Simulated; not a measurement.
Write the native input for the program that does the following.

```yaml
Task: relaxation of cell and atoms
Functional: LDA
Potentials_or_basis: built-in PAW
Cutoff: "420 eV (not typed: the program's choice for these potentials)"
k_mesh: 7 × 7 × 5
Occupations: fermi-dirac, width 0.05 eV
Spin: spin-orbit coupling, no magnetisation
```

The system is NbRh.

```xyz
2
Lattice="2.8420 0.0000 0.0000 0.0000 2.8420 0.0000 0.0000 0.0000 3.8090" Properties=species:S:1:pos:R:3 pbc="T T T"
Rh    1.4210    1.4210    1.9045
Nb    0.0000    0.0000    0.0000
```

The input as run:

input.yaml

```yaml
crystal:
  lattice:
    - [2.842, 0.0, 0.0]
    - [0.0, 2.842, 0.0]
    - [0.0, 0.0, 3.809]
  atoms:
    - { symbol: Rh, position: [0.5, 0.5, 0.5] }
    - { symbol: Nb, position: [0.0, 0.0, 0.0] }
hamiltonian:
  xc: lda
  pseudopotentials: { kind: paw_fr }
magnetization:
  noncollinear: true
  spin_orbit: true
kpoints:
  mp_grid: { grid: [7, 7, 5] }
scf:
  occupations: { method: fermi_dirac, width: 0.05 }
output:
  forces: true
  stress: true
  eigenvalues: true
  write_density: true
  write_potential: true
  elf: true
  volumetric_format: npy
relax:
  f_tol: 0.01
  max_steps: 40
  cell: { stress_tol: 0.05 }
```

Potentials or basis: built-in PAW.

Command:

```bash
$ dft run input.yaml --threads 2 --pin off --max-ram 5632MiB --backend cpu --events-out ev --progress --plain --runs-dir out
```

Results of the run:

The relaxed volume is 15.05 Å³/atom and the relaxed cell is a = 2.831 Å, b = 2.831 Å, c = 3.757 Å, α = 90.00°, β = 90.00°, γ = 90.00°. The space group after relaxing (to 0.05 Å) is P4/mmm (No. 123) and the energy gained by relaxing is 6.3 meV/atom. The ionic steps are 4, the pressure after relaxing is 0.0 GPa and the band gap on the k mesh is none (metal or under the smearing width).

Caveat: the plane-wave basis is chosen anew once the cell has moved, so the energies of steps on either side of that aren't comparable; the PAW data sets come from PBE, with cores solved anew for the run's functional, which leaves a small shift of forces and pressure.

Run time: 14 s on 2 threads of Arm Neoverse V2, with other jobs on the host, peak memory 0.45 GiB.
